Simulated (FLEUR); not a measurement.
# Ti: equation of state with PW91+U

The system is Ti.

```
Ti
1.0
     0.00000    2.03000    2.03000
     2.03000    0.00000    2.03000
     2.03000    2.03000    0.00000
Ti
1
Cartesian
  0.0000 0.0000 0.0000
```

This isn't the form of Ti at room conditions, which is hcp.

```json
{"Program": "FLEUR MaX-R8.1 (later development tree)", "Task": "equation of state", "Functional": "PW91", "Potentials or basis": "all-electron", "Basis": "FLAPW", "Kmax": "3.8 1/bohr", "k mesh": "11 × 11 × 11", "Occupations": "gaussian, width 0.05 eV", "Spin": "no spin polarisation", "Hubbard terms": "Ti d U = 4 eV, J = 0.9 eV"}
```

The equilibrium volume is 19.41 Å³/atom (rough: see the caveat). The bulk modulus is 75 GPa (rough).

Energy against volume, from the lowest point:
```
volume (Å³/atom)  energy (meV/atom)
          15.727             223.33
          16.062             167.28
          16.731              80.05
          17.400              21.19
          17.735               0.00
```

Caveat: the minimum lies near or beyond the end of the volumes run; the U is typed as a test and isn't derived for this compound.
